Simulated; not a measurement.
# CaIr2 (Fd-3m): reference runs

Aim: a first look at CaIr2 with PBE, on the cell as given and on a disturbed one.

Everything below comes from runs of the program. Logs are shortened: lines on timing, memory, paths and dates and some standing lists are left out, and cuts for length are marked.

### Step 1. Starting point

It takes space group Fd-3m (No. 227, cubic). The conventional cell has a = 7.542 Å, b = 7.542 Å, c = 7.542 Å, α = 90.00°, β = 90.00°, γ = 90.00°. Ir (site symmetry -3m) is surrounded by 6 Ir at 2.67 Å. Ca (site symmetry -43m) has 12 Ir at 3.13 Å and 4 Ca at 3.27 Å as nearest neighbours.

The cell comes from a database or a generator and needn't be the stable form of this composition.

### Step 2. Single point, PBE

input.yaml

```yaml
crystal:
  lattice:
    - [0.0, 3.7711580356, 3.7711580356]
    - [3.7711580356, 0.0, 3.7711580356]
    - [3.7711580356, 3.7711580356, 0.0]
  atoms:
    - { symbol: Ir, position: [0.125, 0.125, 0.625] }
    - { symbol: Ir, position: [0.125, 0.625, 0.125] }
    - { symbol: Ir, position: [0.625, 0.125, 0.125] }
    - { symbol: Ir, position: [0.125, 0.125, 0.125] }
    - { symbol: Ca, position: [0.5, 0.5, 0.5] }
    - { symbol: Ca, position: [0.75, 0.75, 0.75] }
hamiltonian:
  xc: pbe
  pseudopotentials: { kind: paw }
kpoints:
  mp_grid: { grid: [6, 6, 6] }
scf:
  occupations: { method: fermi_dirac, width: 0.05 }
output:
  forces: true
  stress: true
  eigenvalues: true
```

Potentials or basis: built-in PAW.

On the command line:

```bash
dft run input.yaml --threads 2 --pin off --max-ram 5120MiB --backend cpu --events-out ev --progress --plain --runs-dir out
```

Log:

```text
Warning: RAYON_NUM_THREADS=2 ignored (pool sized by the plan → 2); use --threads N
Engine: dft, aarch64-unknown-linux-gnu
Pseudopotentials: kind: paw
Pseudopotential: Ir, paw, valence charge 17, recommended cutoff 420 eV (normal), Ir.paw
Pseudopotential: Ca, paw, valence charge 10, recommended cutoff 420 eV (normal), Ca.paw
Functional definition: PBE
  parameter kappa = 0.804
  parameter beta = 0.06672455060314922
  exchange = pbe_x(kappa = kappa, mu = beta*pi^2/3)
  correlation = pbe_c(beta = beta)
Crystal: 6 atoms, lattice volume = 107.264 Å³
Basis set: ecut = 420 eV, 2085 PW (Γ), exchange–correlation on 72×72×72 points (8 copies of the dense FFT grid, shifted against one another)
Bands: 53, of which v1, the nominal top of the filled ones, is band 44 counted from 1 (43 counted from 0)
Symmetry: 48 space group operations
Space group: Fd-3m (ITA 227), of the structure as read, at distance tolerance 4.8e-5 Å
k-points: 16 of 216
Non-local potential: Ir, projectors of the file, l = 0: 3, l = 1: 2, l = 2: 2, l = 3: 1
Non-local potential: Ca, projectors of the file, l = 0: 3, l = 1: 2, l = 2: 2
PAW form: soft (Blöchl's): semilocal exchange-correlation on the pseudo side does not see the compensation charge
PAW one-centre angular grid: Ir, 590 points (default); XC on 64 Gauss nodes
PAW one-centre angular grid: Ca, 110 points (default); XC on 64 Gauss nodes
Initial density: superposition of atomic densities (neutral atoms: chi_scale 0, normalization atom), corrected by the library's trained network
Initial wavefunctions: pseudopotential atomic-orbital guess
Functional: x = pbe(κ = 0.804, μ = 0.2195149727645171), c = pbe(β = 0.06672455060314922)
SCF iter   1: F=—  HF=-51377.679781 eV  |F-HF|=—  |Δ(HF+E_count)|=         —  Δρ=6.36e-3  dr2=3.12e-2  ethr=1.77e-3  ⟨swp⟩=7.1  Hψ=3195  notcnv=0  defer=5
preconditioner: auto → Kerker (q_TF=auto, 2.640 Å⁻¹)  [metal: Δε(μ)=0.012 eV  Ē_g=9.578 eV  σ=0.050 eV  W_gap=0.06  n_scr=26 (ndim 8)  ℏωp=25.9 eV  f_vac=0.000  D(μ)=6.00/eV (n_scr^D=58)]
SCF iter   2: F=—  HF=-51377.676274 eV  |F-HF|=—  |Δ(HF+E_count)|=   3.51e-3  Δρ=3.53e-3  dr2=1.79e-2  ethr=3.55e-5  ⟨swp⟩=1.8  Hψ=1008  notcnv=0  defer=15
SCF iter   3: F=—  HF=-51377.672722 eV  |F-HF|=—  |Δ(HF+E_count)|=   3.55e-3  Δρ=8.56e-4  dr2=7.02e-4  ethr=2.03e-5  ⟨swp⟩=2.0  Hψ=1227  notcnv=0  defer=16
SCF iter   4: F=—  HF=-51377.672516 eV  |F-HF|=—  |Δ(HF+E_count)|=   2.07e-4  Δρ=2.75e-4  dr2=1.12e-4  ethr=7.98e-7  ⟨swp⟩=2.5  Hψ=1383  notcnv=0  defer=16
SCF iter   5: F=—  HF=-51377.672490 eV  |F-HF|=—  |Δ(HF+E_count)|=   2.56e-5  Δρ=9.47e-5  dr2=2.30e-5  ethr=1.27e-7  ⟨swp⟩=2.0  Hψ=1116  notcnv=0  defer=16
SCF iter   6: F=—  HF=-51377.672479 eV  |F-HF|=—  |Δ(HF+E_count)|=   1.11e-5  Δρ=2.81e-5  dr2=1.81e-6  ethr=2.61e-8  ⟨swp⟩=2.0  Hψ=1007  notcnv=0  defer=21
SCF iter   7: F=-51377.672479 eV  HF=-51377.672479 eV  |F-HF|=3.53e-9  |Δ(HF+E_count)|=   2.40e-7  Δρ=4.40e-6  dr2=2.01e-8  ethr=1.14e-10  ⟨swp⟩=7.6  Hψ=3468  notcnv=0
SCF 1 converged in 7 iterations: F = -51377.672479 eV  dr2 = 2.01e-8
SCF converged after 7 iterations
Free energy (F): -51377.672479 eV
Harris-Foulkes:  -51377.672479 eV  (|F-HF|=3.53e-9)
Internal energy: -51377.622772 eV  (E = F + TS)
E sigma→0 (E₀):  -51377.647626 eV
Entropy (-TS):   -0.049706 eV (-8.284 meV/atom)
Fermi energy:    16.949978 eV
--- Per-component energies (eV) ---
  E_band       = -930.113326
  E_kinetic    = 3051.070585
  E_local      = -7621.184194  (includes V_loc(G=0)·N_el)
  E_nonlocal   = 423.120038
  E_hartree    = 2909.882193
  E_xc         = -1347.361763
  E_vxc        = -1543.979964  (∫ρ·V_xc dr)
  E_paw        = -38611.698039  (= ΣΔE_a)
  E_vpaw       = -1058.908889  (= ΣTr[D̂ρ^β])
  E_aug_tail   = 0.000238  (compensation charges beyond the density's cutoff)
  E_ewald      = -10181.451831
  E_smearing   = -0.049706  (= −TS)
  E_closure    = 0.000000  (closes the sum)
  Σ components = -51377.672479   (vs F -51377.672479, Δ=0.00e0)
--- Forces (eV/Å), atoms counted from 1 ---
  atom   1  Ir     0.00000000    -0.00000000     0.00000000
  atom   2  Ir     0.00000000    -0.00000000     0.00000000
  atom   3  Ir     0.00000000    -0.00000000    -0.00000000
  atom   4  Ir     0.00000000    -0.00000000    -0.00000000
  atom   5  Ca    -0.00000000    -0.00000000     0.00000000
  atom   6  Ca    -0.00000000     0.00000000    -0.00000000
  max |Σ_I F_I| component: 9.25e-18 eV/Å
--- Stress (GPa, compression-positive) ---
        2.445076       0.000000      -0.000000
       -0.000000       2.445076       0.000000
        0.000000      -0.000000       2.445076
  P = ⅓ Tr σ = 2.4451 GPa (24.451 kbar)
--- Band table (eV; the first three rows and the last of 16) ---
  k-point 0: bands = ["-74.7653", "-74.7082", "-74.7082", "-74.7082", "-32.4018", "-31.8568", "-31.8568", "-31.8568", "-31.5904", "-31.5904", "-31.4113", "-31.4113", "-31.4113", "-31.3167", "-31.3167", "-31.3167", "-22.8158", "-22.7227", "-3.9936", "-3.9936", "-3.9936", "-3.7607", "-3.7607", "-3.7607", "8.3325", "11.1850", "11.4988", "11.4988", "11.4988", "12.8959", "12.8959", "13.3032", "13.3032", "13.3032", "16.4720", "16.4720", "16.4720", "16.6842", "16.6842", "16.6842", "16.7861", "16.7861", "17.9829", "17.9829", "17.9829", "18.1035", "18.1035", "18.3331", "19.4392", "19.4392", "19.4392", "21.2137", "21.2137"]
  k-point 1: bands = ["-74.7625", "-74.7111", "-74.7082", "-74.7082", "-32.3690", "-31.8607", "-31.8447", "-31.8447", "-31.5826", "-31.5826", "-31.4438", "-31.4168", "-31.4168", "-31.3321", "-31.3321", "-31.3167", "-22.8107", "-22.7274", "-3.9984", "-3.9984", "-3.9904", "-3.7687", "-3.7550", "-3.7550", "8.6051", "11.4020", "11.5906", "11.6655", "11.6655", "12.9995", "12.9995", "13.2086", "13.4302", "13.4302", "15.8907", "16.1837", "16.1837", "16.2530", "16.2530", "16.6573", "16.7151", "16.7151", "17.0500", "17.5909", "17.5909", "18.2793", "18.5111", "18.5111", "19.4390", "19.8150", "19.8150", "21.0434", "21.0434"]
  k-point 2: bands = ["-74.7557", "-74.7179", "-74.7082", "-74.7082", "-32.2931", "-31.8732", "-31.8197", "-31.8197", "-31.5563", "-31.5563", "-31.5143", "-31.4428", "-31.4428", "-31.3594", "-31.3594", "-31.3167", "-22.7986", "-22.7386", "-4.0071", "-4.0071", "-3.9978", "-3.7700", "-3.7443", "-3.7443", "9.2530", "11.8190", "12.0172", "12.0172", "12.0617", "13.0012", "13.3318", "13.3318", "13.8591", "13.8591", "14.7457", "15.1383", "15.2344", "15.2344", "15.5946", "15.5946", "16.6043", "16.6299", "16.6299", "17.0530", "17.0530", "18.5896", "19.1452", "19.1452", "19.4387", "20.1893", "20.1893", "20.8695", "20.8695"]
  k-point 15: bands = ["-74.7368", "-74.7368", "-74.7082", "-74.7082", "-32.0782", "-32.0782", "-31.7466", "-31.7466", "-31.5616", "-31.5616", "-31.5019", "-31.5019", "-31.4288", "-31.4288", "-31.3663", "-31.3663", "-22.7681", "-22.7681", "-4.0467", "-4.0467", "-3.8795", "-3.8795", "-3.7108", "-3.7108", "11.0451", "11.0451", "12.8002", "12.8002", "13.2374", "13.2374", "13.4782", "13.4782", "13.8424", "13.8424", "14.2285", "14.2285", "14.5931", "14.5931", "15.0943", "15.0943", "15.6453", "15.6453", "16.2817", "16.2817", "17.1294", "17.1294", "18.5383", "18.5383", "20.7313", "20.7313", "20.9464", "20.9464", "22.0411"]
```

Run time: 2.6 s. Hardware: 2 threads of Arm Neoverse V1, shared host; peak memory 0.4 GiB.

Results:

* Free energy: -51377.6725 eV
* Pressure: 2.4 GPa
* Band gap on the k mesh: none (metal or under the smearing width)

Levels at points of the mesh, in eV from the Fermi level:
| k point | band 42 | band 43 | band 44 | band 45 | band 46 | band 47 |
| --- | --- | --- | --- | --- | --- | --- |
| (0.00, 0.00, 0.00) | -0.16 | 1.03 | 1.03 | 1.03 | 1.15 | 1.15 |
| (0.00, 0.00, -0.50) | -0.42 | -0.37 | 0.00 | 0.00 | 1.86 | 2.45 |
| (0.00, -0.50, -0.50) | -1.82 | -0.32 | -0.32 | -0.17 | -0.17 | 1.73 |

Spin-orbit coupling is left out, which matters for the levels of Ir.

### Step 3. Single point, PBE (atoms moved at random, drawn with an rms of 0.05 Å)

input.yaml

```yaml
crystal:
  lattice:
    - [0.0, 3.7711580356, 3.7711580356]
    - [3.7711580356, 0.0, 3.7711580356]
    - [3.7711580356, 3.7711580356, 0.0]
  atoms:
    - { symbol: Ir, position: [0.142076, 0.119669, 0.620637] }
    - { symbol: Ir, position: [0.114616, 0.617648, 0.138373] }
    - { symbol: Ir, position: [0.62318, 0.130359, 0.127847] }
    - { symbol: Ir, position: [0.121079, 0.128168, 0.123578] }
    - { symbol: Ca, position: [0.489441, 0.508449, 0.499749] }
    - { symbol: Ca, position: [0.745328, 0.758095, 0.744566] }
hamiltonian:
  xc: pbe
  pseudopotentials: { kind: paw }
kpoints:
  mp_grid: { grid: [6, 6, 6] }
scf:
  occupations: { method: fermi_dirac, width: 0.05 }
output:
  forces: true
  stress: true
  eigenvalues: true
```

Potentials or basis: built-in PAW.

On the command line:

```bash
dft run input.yaml --threads 2 --pin off --max-ram 5120MiB --backend cpu --events-out ev --progress --plain --runs-dir out
```

Run time: 27 s. Hardware: 2 threads of Arm Neoverse V1, shared host; peak memory 0.65 GiB.

It converged, with:

```
Free energy            : -51377.6212 eV
Pressure               : 2.8 GPa
Largest force          : 0.696 eV/Å
Band gap on the k mesh : none (metal or under the smearing width)
```

Forces on the atoms (eV/Å):
```
Ir   0.491 -0.048 -0.492
Ir   0.032 -0.402  0.418
Ir  -0.414  0.178  0.182
Ir  -0.134 -0.244 -0.116
Ca  -0.070  0.237  0.079
Ca   0.095  0.278 -0.072
```

Stress tensor (GPa, compression positive):
```
 2.69 -0.09 -0.14
-0.09  2.82  0.02
-0.14  0.02  2.83
```

Levels at points of the mesh, in eV from the Fermi level:
```
              k point  band 41  band 42  band 43  band 44  band 45  band 46  band 47  band 48
   (0.00, 0.00, 0.00)    -0.19    -0.18     1.00     1.03     1.05     1.16     1.16     1.34
  (0.00, 0.00, -0.50)    -0.42    -0.41    -0.36    -0.02     0.00     1.83     2.37     2.46
  (0.00, -0.50, 0.00)    -0.44    -0.41    -0.37    -0.01     0.00     1.85     2.31     2.45
 (0.00, -0.50, -0.50)    -1.83    -1.74    -0.45    -0.22    -0.19    -0.13     1.70     1.76
  (-0.50, 0.00, 0.00)    -0.45    -0.44    -0.40    -0.05    -0.01     1.86     2.35     2.44
 (-0.50, 0.00, -0.50)    -1.81    -1.73    -0.37    -0.30    -0.18    -0.10     1.69     1.76
 (-0.50, -0.50, 0.00)    -1.79    -1.73    -0.44    -0.29    -0.18    -0.09     1.67     1.79
(-0.50, -0.50, -0.50)    -0.45    -0.41    -0.38    -0.03     0.00     1.81     2.40     2.44
```

Spin-orbit coupling is left out, which matters for the levels of Ir.
